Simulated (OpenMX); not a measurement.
# VO2 (C2/m) in OpenMX: a series of runs, part 2 of 2

OpenMX 3.8.5. The steps go on from the part before.

### 3 Single point, LDA, collinear spin, ferromagnetic start, 12.34 Å³/atom

VO2.dat reads:

```
System.CurrrentDirectory             ./
System.Name                          VO2
DATA.PATH                            ./DFT_DATA13
level.of.stdout                      1
level.of.fileout                     0
Species.Number                       2
<Definition.of.Atomic.Species
  V   V6.0-s3p2d2            V_CA13
  O   O6.0-s2p2d1            O_CA13
Definition.of.Atomic.Species>

Atoms.Number                         3
Atoms.SpeciesAndCoordinates.Unit     FRAC
<Atoms.SpeciesAndCoordinates
    1  V     0.0000000000    0.0000000000    0.0000000000   7.500  5.500
    2  O     0.2616710000    0.2616710000    0.7989200000   3.000  3.000
    3  O     0.7383290000    0.7383290000    0.2010800000   3.000  3.000
Atoms.SpeciesAndCoordinates>

Atoms.UnitVectors.Unit               Ang
<Atoms.UnitVectors
     2.5120750000   -1.5335970000    0.0000000000
     2.5120750000    1.5335970000    0.0000000000
    -1.5529080000    0.0000000000    4.8032290000
Atoms.UnitVectors>

scf.XcType                           LSDA-CA
scf.SpinPolarization                 on
scf.ElectronicTemperature            580.226
scf.energycutoff                     400.0
scf.maxIter                          160
scf.EigenvalueSolver                 band
scf.Kgrid                            11 11 7
scf.Mixing.Type                      rmm-diisk
scf.Init.Mixing.Weight               0.01
scf.Min.Mixing.Weight                0.001
scf.Max.Mixing.Weight                0.2
scf.Mixing.History                   40
scf.Mixing.StartPulay                15
scf.criterion                        1.0e-8
MD.Type                              nomd
```

Potentials or basis: OpenMX 2013 LDA set, V6.0-s3p2d2, O6.0-s2p2d1, fixed grid of 32 × 32 × 56 points.

Launch:

```sh
$ openmx VO2.dat -nt 1 > VO2.std
```

VO2.out:

```text
Required cutoff energy (Ryd) for 3D-grids = 400.0000
      Used cutoff energy (Ryd) for 3D-grids = 424.6666, 424.6666, 375.6743
  Num. of grids of a-, b-, and c-axes = 32, 32, 56

  Num.Grid1.    32
  Num.Grid2.    32
  Num.Grid3.    56

  Cell_Volume =    249.748936428154 (Bohr^3)
  GridVol     =      0.004355275817 (Bohr^3)
  Cell vectors (bohr) of the grid cell (gtv)
    gtv_a =  0.148347919149, -0.090564940841,  0.000000000000
    gtv_b =  0.148347919149,  0.090564940841,  0.000000000000
    gtv_c = -0.052403046526,  0.000000000000,  0.162085476257
    |gtv_a| =  0.173807691502
    |gtv_b| =  0.173807691502
    |gtv_c| =  0.170346062176

***********************************************************

***********************************************************
                  SCF history at MD= 1
***********************************************************

   SCF=   1  NormRD=  1.000000000000  Uele= -23.760323838198
   SCF=   2  NormRD=  6.787918626203  Uele= -23.777332531976
   SCF=   3  NormRD=  6.769302389079  Uele= -23.778222385266
   SCF=   4  NormRD=  3.121128272500  Uele= -23.981341282719
   SCF=   5  NormRD=  2.078102110161  Uele= -24.063313186502
   SCF=   6  NormRD=  1.739123784639  Uele= -24.015732115427
   SCF=   7  NormRD=  1.459343062647  Uele= -23.984997412902
   SCF=   8  NormRD=  1.228660024716  Uele= -23.961067347033
   SCF=   9  NormRD=  1.037775201841  Uele= -23.942972541826
   SCF=  10  NormRD=  0.879455640159  Uele= -23.929140321387
[... 11 lines left out ...]
   SCF=  22  NormRD=  0.000341524895  Uele= -23.883353858505
   SCF=  23  NormRD=  0.000094857099  Uele= -23.883426876081
   SCF=  24  NormRD=  0.000040149973  Uele= -23.883422974126
   SCF=  25  NormRD=  0.000011833281  Uele= -23.883429646850
   SCF=  26  NormRD=  0.000003559008  Uele= -23.883429582257
   SCF=  27  NormRD=  0.000000868746  Uele= -23.883429847964
   SCF=  28  NormRD=  0.000000664436  Uele= -23.883429885738
   SCF=  29  NormRD=  0.000000157742  Uele= -23.883429928209
   SCF=  30  NormRD=  0.000000040503  Uele= -23.883429915292
   SCF=  31  NormRD=  0.000000012852  Uele= -23.883429916260

***********************************************************
        Total energy (Hartree) at MD = 1
***********************************************************

  Uele.        -23.883429916260

  Ukin.         53.857013163427
  UH0.       -1139.137932275189
  UH1.           0.039673415567
  Una.         -62.543319488794
  Unl.           5.429916199048
  Uxc0.         -8.896182140790
  Uxc1.         -8.244660183847
  Ucore.      1054.573781759806
  Uhub.          0.000000000000
  Ucs.           0.000000000000
  Uzs.           0.000000000000
  Uzo.           0.000000000000
  Uef.           0.000000000000
  UvdW           0.000000000000
  Utot.       -104.921709550773

  Note:
[... 19 lines left out ...]
  (see also PRB 72, 045121(2005) for the energy contributions)

  Chemical potential (Hartree)      -0.237117000318

***********************************************************
           Eigenvalues (Hartree) of SCF KS-eq.
***********************************************************

   Chemical Potential (Hatree) =  -0.23711700031782
   Number of States            =  25.00000000000001
   Eigenvalues
              Up-spin           Down-spin

   kloop=0
   k1=  -0.45454 k2=  -0.45455 k3=  -0.42857

    1   -2.64562796389375  -2.60628380227322
    2   -1.70677606196611  -1.67636379300308
    3   -1.69329459248793  -1.65424316350982
    4   -1.68821841197640  -1.64389548152714
    5   -0.90295961164855  -0.90351987948483
    6   -0.88407001086415  -0.88459743517844
[... 12 lines left out ...]
   19    0.22317851559953   0.22970139805310
   20    0.26728041148595   0.27665444728271
   [... 25 higher levels ...]

   kloop=1
   k1=  -0.45454 k2=  -0.45455 k3=  -0.28571

    1   -2.64563498218347  -2.60629097852323
    2   -1.70677514901852  -1.67636276454550
    3   -1.69329442269232  -1.65424441343726
    4   -1.68825323227545  -1.64392390785962
    5   -0.90258756236834  -0.90315168074247
    6   -0.88433090018465  -0.88485670049214
[... 12 lines left out ...]
   19    0.23799820524597   0.24351476734179
   20    0.27543976126659   0.28521474563283
   [... 25 higher levels ...]

   [... 421 further k-points ...]

   kloop=423
   k1=   0.00000 k2=  -0.00000 k3=   0.00000

    1   -2.64730928533136  -2.60807603013573
    2   -1.69531581309880  -1.66422511635084
    3   -1.69017055094266  -1.65090933916030
    4   -1.68929001775355  -1.64515454319902
    5   -0.94668669734205  -0.94657404130011
    6   -0.87141980405480  -0.87236601264094
[... 12 lines left out ...]
   19    0.13360542560516   0.14283982864028
   20    0.28580010356063   0.29044004068888
   [... 25 higher levels ...]

***********************************************************
                   Mulliken populations
***********************************************************

  Total spin moment (muB)   0.999711831

                    Up spin      Down spin     Sum           Diff
      1    V      6.666605469  5.565294930  12.231900400   1.101310539
      2    O      3.166625223  3.217424577   6.384049800  -0.050799354
      3    O      3.166625223  3.217424577   6.384049800  -0.050799354

 Sum of MulP: up   =    12.99986 down          =    12.00014
              total=    25.00000 ideal(neutral)=    25.00000

  Decomposed Mulliken populations

    1    V          Up spin      Down spin     Sum           Diff
            multiple
  s           0    1.002005534  1.001578786   2.003584319   0.000426748
   sum over m      1.002005534  1.001578786   2.003584319   0.000426748
  s           1    0.145480379  0.131191037   0.276671416   0.014289342
   sum over m      0.145480379  0.131191037   0.276671416   0.014289342
  s           2    0.021916849  0.019675603   0.041592451   0.002241246
   sum over m      0.021916849  0.019675603   0.041592451   0.002241246
   sum over m+mul  1.169402762  1.152445425   2.321848187   0.016957336
  px          0    0.989983557  0.991076906   1.981060464  -0.001093349
  py          0    0.992503711  0.993753215   1.986256926  -0.001249503
  pz          0    0.995889347  0.996499778   1.992389124  -0.000610431
   sum over m      2.978376615  2.981329899   5.959706514  -0.002953284
  px          1    0.105549189  0.100904154   0.206453343   0.004645035
  py          1    0.106643640  0.101582648   0.208226288   0.005060992
  pz          1    0.095192024  0.089182671   0.184374695   0.006009353
   sum over m      0.307384852  0.291669473   0.599054325   0.015715379
   sum over m+mul  3.285761468  3.272999372   6.558760840   0.012762096
  d3z^2-r^2   0    0.529938868  0.157380789   0.687319657   0.372558079
  dx^2-y^2    0    0.437454741  0.241198642   0.678653383   0.196256099
  dxy         0    0.326066607  0.236347035   0.562413642   0.089719572
  dxz         0    0.443484976  0.247685289   0.691170265   0.195799687
  dyz         0    0.403166018  0.236544483   0.639710501   0.166621535
   sum over m      2.140111209  1.119156238   3.259267447   1.020954971
  d3z^2-r^2   1    0.005867422 -0.005561601   0.000305821   0.011429024
  dx^2-y^2    1    0.017651567  0.005818219   0.023469786   0.011833348
  dxy         1    0.005685424  0.002164452   0.007849876   0.003520972
  dxz         1    0.024117179  0.011055065   0.035172243   0.013062114
  dyz         1    0.018008439  0.007217760   0.025226198   0.010790679
   sum over m      0.071330030  0.020693895   0.092023925   0.050636136
   sum over m+mul  2.211441240  1.139850133   3.351291373   1.071591107
[... 25 lines left out ...]
    3    O          Up spin      Down spin     Sum           Diff
            multiple
  s           0    0.903139061  0.905105976   1.808245037  -0.001966915
   sum over m      0.903139061  0.905105976   1.808245037  -0.001966915
  s           1   -0.001552154 -0.001088862  -0.002641017  -0.000463292
   sum over m     -0.001552154 -0.001088862  -0.002641017  -0.000463292
   sum over m+mul  0.901586906  0.904017114   1.805604020  -0.002430207
  px          0    0.751243521  0.767415590   1.518659111  -0.016172069
  py          0    0.735460977  0.755439410   1.490900387  -0.019978433
  pz          0    0.758434952  0.773291766   1.531726718  -0.014856813
   sum over m      2.245139450  2.296146766   4.541286215  -0.051007316
  px          1    0.002017713  0.002414262   0.004431975  -0.000396548
  py          1    0.002049736  0.001943941   0.003993677   0.000105796
  pz          1    0.005364061  0.005023042   0.010387103   0.000341018
   sum over m      0.009431510  0.009381245   0.018812755   0.000050266
   sum over m+mul  2.254570960  2.305528010   4.560098971  -0.050957050
  d3z^2-r^2   0    0.002013694  0.001848080   0.003861774   0.000165615
  dx^2-y^2    0    0.001449147  0.000629423   0.002078570   0.000819724
  dxy         0    0.001108270  0.000387529   0.001495799   0.000720740
  dxz         0    0.002853690  0.002414577   0.005268267   0.000439113
  dyz         0    0.003042556  0.002599845   0.005642401   0.000442711
   sum over m      0.010467357  0.007879453   0.018346810   0.002587904
   sum over m+mul  0.010467357  0.007879453   0.018346810   0.002587904

***********************************************************
       xyz-coordinates (Ang) and forces (Hartree/Bohr)
***********************************************************

<coordinates.forces
  3
    1     V     0.00000   0.00000   0.00000   0.000000000512 -0.000000000000 -0.000000000059
    2     O     0.07403  -0.00000   3.83740   0.006723131770 -0.000000103770  0.012702718495
    3     O     3.39722   0.00000   0.96583  -0.006723132283  0.000000103770 -0.012702718436
coordinates.forces>

***********************************************************
       Fractional coordinates of the final structure
***********************************************************

     1      V     0.00000000000000   0.00000000000000   0.00000000000000
     2      O     0.26167100000000   0.26167100000000   0.79892000000000
     3      O     0.73832900000000   0.73832900000000   0.20108000000000
```

Results:

```yaml
Free_energy: -2855.0863 eV
Largest_force: 0.739 eV/Å
Band_gap_on_the_k_mesh: none (metal or under the smearing width)
Net_moment: 1.00 μB per cell
Site_moments: V +1.10; O -0.05 μB
Mulliken_charges: V +0.77; O -0.38 e
```

Caveat: Mulliken charges move with the basis; the basis of atomic orbitals isn't converged, which shifts pressures, moduli and gaps; semilocal functionals often make such compounds metallic where correlation or magnetic order opens a gap, which also shifts bond lengths.

### 4 Single point, LDA, collinear spin, ferromagnetic start, 12.09 Å³/atom (volume scaled by 0.98)

Edit VO2.dat of step 3 so:

```diff
@@ -21,5 +21,5 @@
 <Atoms.UnitVectors
-     2.5120750000   -1.5335970000    0.0000000000
-     2.5120750000    1.5335970000    0.0000000000
-    -1.5529080000    0.0000000000    4.8032290000
+     2.4952149282   -1.5233040926    0.0000000000
+     2.4952149282    1.5233040926    0.0000000000
+    -1.5424854846    0.0000000000    4.7709915924
 Atoms.UnitVectors>
@@ -29,3 +29,2 @@
 scf.ElectronicTemperature            580.226
-scf.energycutoff                     400.0
 scf.maxIter                          160
@@ -41 +40,3 @@
 MD.Type                              nomd
+scf.Ngrid                            32 32 56
+scf.energycutoff                     400.0
```

Launch:

```sh
$ openmx VO2.dat -nt 1 > VO2.std
```

The run converged. Its results:

* Free energy: -2855.1572 eV
* Largest force: 0.573 eV/Å
* Band gap on the k mesh: none (metal or under the smearing width)
* Net moment: 1.00 μB per cell
* Site moments: V +1.09; O -0.05 μB
* Mulliken charges: V +0.77; O -0.38 e

Caveat: Mulliken charges move with the basis; the basis of atomic orbitals isn't converged, which shifts pressures, moduli and gaps; semilocal functionals often make such compounds metallic where correlation or magnetic order opens a gap, which also shifts bond lengths.

### 5 Single point, LDA, collinear spin, ferromagnetic start, 12.58 Å³/atom (volume scaled by 1.02)

Edit VO2.dat of step 4 so:

```diff
@@ -21,5 +21,5 @@
 <Atoms.UnitVectors
-     2.4952149282   -1.5233040926    0.0000000000
-     2.4952149282    1.5233040926    0.0000000000
-    -1.5424854846    0.0000000000    4.7709915924
+     2.5287117431   -1.5437535675    0.0000000000
+     2.5287117431    1.5437535675    0.0000000000
+    -1.5631924587    0.0000000000    4.8350393906
 Atoms.UnitVectors>
```

Launch:

```sh
$ openmx VO2.dat -nt 1 > VO2.std
```

The run converged. Its results:

```yaml
Free_energy: -2855.0022 eV
Largest_force: 0.947 eV/Å
Band_gap_on_the_k_mesh: none (metal or under the smearing width)
Net_moment: 1.00 μB per cell
Site_moments: V +1.11; O -0.06 μB
Mulliken_charges: V +0.77; O -0.39 e
```

Caveat: Mulliken charges move with the basis; the basis of atomic orbitals isn't converged, which shifts pressures, moduli and gaps; semilocal functionals often make such compounds metallic where correlation or magnetic order opens a gap, which also shifts bond lengths.

### 6 Single point, LDA, collinear spin, ferromagnetic start, 11.84 Å³/atom (volume scaled by 0.96)

Edit VO2.dat of step 5 so:

```diff
@@ -21,5 +21,5 @@
 <Atoms.UnitVectors
-     2.5287117431   -1.5437535675    0.0000000000
-     2.5287117431    1.5437535675    0.0000000000
-    -1.5631924587    0.0000000000    4.8350393906
+     2.4781238786   -1.5128701754    0.0000000000
+     2.4781238786    1.5128701754    0.0000000000
+    -1.5319201840    0.0000000000    4.7383125422
 Atoms.UnitVectors>
```

Potentials or basis: OpenMX 2013 LDA set, V6.0-s3p2d2, O6.0-s2p2d1, fixed grid of 32 × 32 × 56 points.

Launch:

```sh
$ openmx VO2.dat -nt 1 > VO2.std
```

Results (log left out):

| Item | Value |
| --- | --- |
| Free energy | -2855.2133 eV |
| Largest force | 0.521 eV/Å |
| Band gap on the k mesh | none (metal or under the smearing width) |
| Net moment | 1.00 μB per cell |
| Site moments | V +1.08; O -0.04 μB |
| Mulliken charges | V +0.76; O -0.38 e |

Caveat: Mulliken charges move with the basis; the basis of atomic orbitals isn't converged, which shifts pressures, moduli and gaps; semilocal functionals often make such compounds metallic where correlation or magnetic order opens a gap, which also shifts bond lengths.

### 7 Single point, LDA, collinear spin, ferromagnetic start, 12.83 Å³/atom (volume scaled by 1.04)

Edit VO2.dat of step 6 so:

```diff
@@ -21,5 +21,5 @@
 <Atoms.UnitVectors
-     2.4781238786   -1.5128701754    0.0000000000
-     2.4781238786    1.5128701754    0.0000000000
-    -1.5319201840    0.0000000000    4.7383125422
+     2.5451324094   -1.5537782222    0.0000000000
+     2.5451324094    1.5537782222    0.0000000000
+    -1.5733433435    0.0000000000    4.8664366301
 Atoms.UnitVectors>
```

Launch:

```sh
$ openmx VO2.dat -nt 1 > VO2.std
```

It converged, with:

| Quantity | Value |
| --- | --- |
| Free energy | -2854.9064 eV |
| Largest force | 1.155 eV/Å |
| Band gap on the k mesh | none (metal or under the smearing width) |
| Net moment | 1.00 μB per cell |
| Site moments | V +1.12; O -0.06 μB |
| Mulliken charges | V +0.77; O -0.39 e |

Caveat: Mulliken charges move with the basis; the basis of atomic orbitals isn't converged, which shifts pressures, moduli and gaps; semilocal functionals often make such compounds metallic where correlation or magnetic order opens a gap, which also shifts bond lengths; forces of over 1 eV/Å show positions far from the minimum, so gaps and moduli don't describe the material at rest.

### 8 Single point, LDA, collinear spin, ferromagnetic start, 11.60 Å³/atom (volume scaled by 0.94)

Edit VO2.dat of step 7 so:

```diff
@@ -21,5 +21,5 @@
 <Atoms.UnitVectors
-     2.5451324094   -1.5537782222    0.0000000000
-     2.5451324094    1.5537782222    0.0000000000
-    -1.5733433435    0.0000000000    4.8664366301
+     2.4607937741   -1.5022903176    0.0000000000
+     2.4607937741    1.5022903176    0.0000000000
+    -1.5212071049    0.0000000000    4.7051764054
 Atoms.UnitVectors>
```

Launch:

```sh
$ openmx VO2.dat -nt 1 > VO2.std
```

Results (log left out):

```
Free energy            : -2855.2526 eV
Largest force          : 0.649 eV/Å
Band gap on the k mesh : none (metal or under the smearing width)
Net moment             : 1.00 μB per cell
Site moments           : V +1.07; O -0.04 μB
Mulliken charges       : V +0.76; O -0.38 e
```

Caveat: Mulliken charges move with the basis; the basis of atomic orbitals isn't converged, which shifts pressures, moduli and gaps; semilocal functionals often make such compounds metallic where correlation or magnetic order opens a gap, which also shifts bond lengths.

### 9 Single point, LDA, collinear spin, ferromagnetic start, 13.08 Å³/atom (volume scaled by 1.06)

Edit VO2.dat of step 8 so:

```diff
@@ -21,5 +21,5 @@
 <Atoms.UnitVectors
-     2.4607937741   -1.5022903176    0.0000000000
-     2.4607937741    1.5022903176    0.0000000000
-    -1.5212071049    0.0000000000    4.7051764054
+     2.5613438809   -1.5636751656    0.0000000000
+     2.5613438809    1.5636751656    0.0000000000
+    -1.5833649088    0.0000000000    4.8974338774
 Atoms.UnitVectors>
```

Potentials or basis: OpenMX 2013 LDA set, V6.0-s3p2d2, O6.0-s2p2d1, fixed grid of 32 × 32 × 56 points.

Launch:

```sh
$ openmx VO2.dat -nt 1 > VO2.std
```

Results (log left out):

* Free energy: -2854.8002 eV
* Largest force: 1.355 eV/Å
* Band gap on the k mesh: none (metal or under the smearing width)
* Net moment: 1.00 μB per cell
* Site moments: V +1.13; O -0.07 μB
* Mulliken charges: V +0.78; O -0.39 e

Caveat: Mulliken charges move with the basis; the basis of atomic orbitals isn't converged, which shifts pressures, moduli and gaps; semilocal functionals often make such compounds metallic where correlation or magnetic order opens a gap, which also shifts bond lengths; forces of over 1 eV/Å show positions far from the minimum, so gaps and moduli don't describe the material at rest.

### 10 Equation of state, LDA, collinear spin, ferromagnetic start

Potentials or basis: OpenMX 2013 LDA set, V6.0-s3p2d2, O6.0-s2p2d1, fixed grid of 32 × 32 × 56 points.

This step only gathers the single runs of the series.

What came out:

```
Equilibrium volume                        : 11.23 Å³/atom (rough: see the caveat)
Bulk modulus at fixed shape and positions : 221 GPa (rough)
```

Energy against volume, from the lowest point:
```tsv
volume (Å³/atom)	energy (meV/atom)
11.596	0.00
11.843	13.10
12.090	31.78
12.336	55.43
12.583	83.46
12.830	115.40
13.077	150.80
```

Caveat: the minimum lies near or beyond the end of the volumes run; volumes in these bases differ from converged ones by about 1 %, for some elements by several; the cell was scaled at fixed shape and fractional positions, which overstates the stiffness of a crystal with free parameters, most of all of layers and chains; the basis of atomic orbitals isn't converged, which shifts pressures, moduli and gaps.
